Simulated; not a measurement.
BCl3 on a (110) slab of HfO2 (Fm-3m (No. 225)), 4 planes, outer planes HfO2 (top) and HfO2 (bottom), 1 a cell of 72.8 Å², relaxed and still whole (its atoms last):

```xyz
52
Lattice="7.1741 0.0000 0.0000 0.0000 10.1458 0.0000 0.0000 0.0000 26.0056" Properties=species:S:1:pos:R:3 pbc="T T T"
Hf    1.7935    2.5364    8.0000
Hf    1.7935    7.6093    8.0000
Hf    5.3806    2.5364    8.0000
Hf    5.3806    7.6093    8.0000
O     3.5871    3.8047    8.0000
O     3.5871    8.8775    8.0000
O     0.0000    3.8047    8.0000
O     0.0000    8.8775    8.0000
O     3.5871    6.3411    8.0000
O     3.5871    1.2682    8.0000
O     0.0000    6.3411    8.0000
O     0.0000    1.2682    8.0000
Hf    3.5871    5.0729    9.7935
Hf    3.5871    0.0000    9.7935
Hf    0.0000    5.0729    9.7935
Hf    0.0000    0.0000    9.7935
O     5.3806    6.3411    9.7935
O     5.3806    1.2682    9.7935
O     1.7935    6.3411    9.7935
O     1.7935    1.2682    9.7935
O     5.3806    8.8775    9.7935
O     5.3806    3.8047    9.7935
O     1.7935    8.8775    9.7935
O     1.7935    3.8047    9.7935
Hf    5.3804    7.6075   11.7886
Hf    5.3799    2.5348   11.7881
Hf    1.7936    7.6093   11.7937
Hf    1.7926    2.5359   11.7795
O     0.0013    8.8655   11.6251
O     0.0014    3.7936   11.6243
O     3.5856    8.8658   11.6238
O     3.5851    3.7935   11.6230
O    -0.0059    1.2802   11.6190
O    -0.0004    6.3527   11.6252
O     3.5906    1.2797   11.6239
O     3.5877    6.3528   11.6259
Hf   -0.0032    0.0011   13.1978
Hf   -0.0012    5.0718   13.2010
Hf    3.5892   -0.0028   13.2003
Hf    3.5887    5.0708   13.2008
O     1.7867    1.2168   13.4279
O     1.7929    6.2904   13.4499
O     5.3826    1.2195   13.4495
O     5.3816    6.2922   13.4504
O     1.7946    3.8460   13.4526
O     1.7955    8.9222   13.4557
O     5.3794    3.8485   13.4479
O     5.3775    8.9212   13.4477
B     2.5476    1.7469   17.8241
Cl    2.2400    2.4201   16.2481
Cl    1.2613    1.6518   19.0075
Cl    4.1393    1.1330   18.2179
```

Method: DFT PBE+D3(BJ), scalar-relativistic, plane waves, PAW. Settings: cutoff 420 eV, Γ-centred mesh 2×2×1 on the computed 52-atom cell, Gaussian smearing of 0.05 eV; no spin polarisation. The cell repeats along c with a dipole correction in the vacuum.

It binds with 0.28 eV a molecule against the clean slab and the free molecule (no zero-point or thermal terms); its shortest contact is Cl–O 3.10 Å. Take first-order desorption with no barrier to adsorption, no reaction on the face and an assumed prefactor of 10^13 s⁻¹.

**Question.** How long does a molecule stay at 300 K?

**Answer.** τ = ν⁻¹·exp(E/k_BT) with k_BT = 0.0259 eV: E/k_BT = 10.8, so τ ≈ 5×10^-9 s. At about one hit a site a second (10⁻⁶ mbar) the coverage is near τ × 1 s⁻¹, so a layer needs roughly 2×10^2 mbar.

**Question.** Where does its peak lie in a desorption experiment heated at 5 K/s?

**Answer.** The peak obeys E/(k_B·T_p²) = (ν/β)·exp(−E/k_BT_p). Solving gives T_p ≈ 110 K (E/k_BT_p = 29.6). An error of 0.1 eV in E moves it by about 39 K, and larger molecules have larger prefactors, which lowers it.

The reference crystal is the fluorite-type form of HfO2, which isn't its usual structure.

Wall time of the runs, where recorded: PBE+D3(BJ) cell relaxation (3 atoms), 2.6 s on 4 threads; PBE+D3(BJ) single point (3 runs, 4 to 52 atoms), 1.6 to 26 s each on 8 threads; PBE+D3(BJ) relaxation (4 runs, 4 to 52 atoms), 14 s to 17 min each on 4 to 8 threads. They ran on various Arm Neoverse and Intel Xeon processors. Launch command of the longest: `dft run input.yaml --threads 8 --pin off --max-ram 20480MiB --backend cpu --events-out ev --progress --plain --runs-dir out`. Each time covers all that its run computed. The hosts were shared with other jobs. The program was a development build.
